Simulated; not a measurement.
# HgTe (F-43m): scan of the energy under strain, by script

What does a strain cost in HgTe (F-43m)? Wanted for HgTe (F-43m): a scan of the energy under strain.

All numbers are computed with an electronic-structure code through its Python package. Level of theory: DFT PBE, plane waves, PAW.

## (1) The system

Symmetry: F-43m, No. 216, cubic system. Conventional cell: a = 6.429 Å, b = 6.429 Å, c = 6.429 Å, α = 90.00°, β = 90.00°, γ = 90.00°. Around Hg (site symmetry -43m) lie 4 Te at 2.78 Å. Te (site symmetry -43m) has 4 Hg at 2.78 Å as nearest neighbours.

The script holds or builds the structure itself.

## (2) The script

File hgte.py:

```python
import dft as az
import numpy as np
from tabulate import tabulate

VECTORS = np.array([
    [0.0, 3.2145, 3.2145],
    [3.2145, 0.0, 3.2145],
    [3.2145, 3.2145, 0.0],
])
SITES = [
    ("Hg", [0.0, 0.0, 0.0]),
    ("Te", [0.25, 0.25, 0.25]),
]


def crystal_on(cell):
    crystal = az.Crystal(lattice=az.Lattice.of(cell))
    for symbol, position in SITES:
        crystal = crystal.atom(symbol, position)
    return crystal

values = np.linspace(-0.03, 0.03, 7)
energies = []
for d in values:
    strain = np.diag([0, 0, d])
    cell = VECTORS @ (np.eye(3) + strain)
    base = crystal_on(cell).calculation()
    base = base.functional("pbe").pseudopotentials("paw")
    base = base.occupations("gaussian", width=0.05)
    base = base.basis(520).kpoints(6, 6, 6)
    base = base.stress()
    summary = base.run(threads=1).report
    energies.append(summary["free_energy_ev"] / len(SITES))
    s = summary["stress_gpa"]
    print(f"d = {d:+.4f}  stress xx yy zz xy (GPa, compression positive): {s[0][0]:8.3f} {s[1][1]:8.3f} {s[2][2]:8.3f} {s[0][1]:8.3f}")
energies = np.array(energies)

print(tabulate(zip(values, 1000 * (energies - energies.min())), headers=["strain", "dE (meV/atom)"], floatfmt=".3f"))
curvature = 2 * np.polyfit(values, energies, 3)[1]
volume = abs(np.linalg.det(VECTORS)) / len(SITES)
print(f"d2E/dd2 over the volume: {curvature / volume * 160.21766:.1f} GPa")
```

## (3) What the engine is handed

The engine receives this input (first run):

```yaml
crystal:
  lattice:
    - [0.0, 3.2145, 3.118065]
    - [3.2145, 0.0, 3.118065]
    - [3.2145, 3.2145, 0.0]
  atoms:
    - { symbol: Hg, position: [0.0, 0.0, 0.0] }
    - { symbol: Te, position: [0.25, 0.25, 0.25] }
basis:
  ecutwfc: 520.0
kpoints:
  mp_grid:
    grid: [6, 6, 6]
hamiltonian:
  xc: pbe
  pseudopotentials:
    kind: paw
scf:
  occupations:
    method: gaussian
    width: 0.05
output:
  stress: true
```

## (4) Launch

The run is started by

```bash
python hgte.py
```

**Question.** How much energy does this uniaxial strain cost, and what curvature follows?

The runs gave:

```
                  quantity           value
curvature under the strain        62.8 GPa
             runs compared               7
           range of energy  57.43 meV/atom
      lowest point, strain           0.030
```

What this shows: Against the unstrained cell the energy per atom changes by +34.57 meV at one end of the scan and -22.86 meV at the other, and its second derivative over the volume is 62.8 GPa. The minimum lies outside the range, as the cell stands under stress. Caveats:
- The curvature belongs to this strain pattern and to the cell's stress; it equals a single elastic constant only for simple patterns.
- The gap on the mesh is very small: a semilocal functional closes or nearly closes the gap of many narrow semiconductors.
- Spin-orbit coupling, which matters for elements this heavy, is left out.
- The ions keep their fractional positions (clamped ions).

**Sources of the measured values.**

All values refer to zinc-blende HgTe, a semimetal with inverted band order.

Terahertz cyclotron resonance, measured in transmission at 40 K on epitaxial films between $\mathrm{Cd_{0.6}Hg_{0.4}Te}$ layers, gives masses of surface states, not of bulk band edges. For the bottom surface they are $0.043\,m_0$ in a partially relaxed 200 nm (013) film, $0.038\,m_0$ in a fully strained 80 nm (013) film and $0.030\,m_0$ in a fully strained 80 nm (001) film [1]. The top surface of the 200 nm film gives $0.031\,m_0$ [1]. Because the mass of a linearly dispersing state grows with the Fermi energy, differing carrier densities may explain part of this spread.

Magnetotransport and capacitance at 0.2 K on a 200 nm (013) film, strained to about 60% of full matching with CdTe, lead to an indirect bulk gap of about 3 meV, a rough estimate scaled from the gap of fully strained films [5]. This gap is a product of strain; unstrained cubic HgTe has none, since the $\Gamma_8$ states are degenerate at the zone centre.

Angle-resolved photoemission on a strained (001) film on CdTe places the conduction-band bottom about 50 meV below the Fermi level at room temperature, whereas at 40 K the band is not seen below that level [4]. The energy is therefore a band position relative to a temperature-dependent Fermi level, not a gap. The Hg $5d_{5/2}$ level has a total width of about 1 eV, which the source, supported by theory, takes as evidence of marked $p$–$d$ hybridization [4].

For the band edges at $\Gamma$, experimental values quoted from earlier work are $E(\Gamma_6)-E(\Gamma_8)=-0.29$ and $-0.30$ eV, and a spin-orbit splitting $E(\Gamma_8)-E(\Gamma_7)=0.91$ eV [2], [3]. This splitting is smaller than the value of roughly 1.1 eV that is common in band models. Warming raises $\Gamma_6$ relative to $\Gamma_8$, so the inversion weakens with temperature and a static calculation is best compared with low-temperature data.

Raman spectroscopy, also quoted from earlier work, puts the zone-centre transverse optical mode at $116\ \mathrm{cm^{-1}}$ [2], [3]. The quoted experimental elastic constants are $C_{11}=59.7$, $C_{12}=41.5$ and $C_{44}=22.6$ GPa [2], [3]; the first two lie above the commonly tabulated room-temperature values of roughly 54 and 37 GPa.

Thermopower measurements at 290 K on an n-type sintered polycrystal with $3.5\times10^{17}$ carriers per $\mathrm{cm^3}$ give $-136\ \mathrm{\mu V/K}$, against $-91\ \mathrm{\mu V/K}$ quoted for a p-type sample [2], [3]. Before annealing, the sintered disk had a density of $7.98\pm0.17\ \mathrm{g/cm^3}$, slightly below the fully dense value [2], [3]; it is not a precise test of the cell volume.

Sources

[1] "Cyclotron resonance induced photogalvanic effect in surface states of 200 nm thick strained HgTe films" (2019, arXiv:1902.02972)
[2] "Semi-metals as potential thermoelectric materials: case of HgTe" (2018, arXiv:1801.04324)
[3] "Semi-metals as potential thermoelectric materials" (2018, doi:10.1038/s41598-018-28043-3)
[4] "Topological band inversion in HgTe(001): surface and bulk signatures from photoemission" (2022, arXiv:2212.05425)
[5] "Topological surface states in thick partially relaxed HgTe film" (2018, arXiv:1811.03385)

Time and hardware: 8 timed runs behind this (inputs of 2 atoms) needed 2.8 to 35 s of wall time each (median 5.2 s), on one thread of Arm Neoverse V2. The hosts were shared, so the times are rough. The program was a development build.
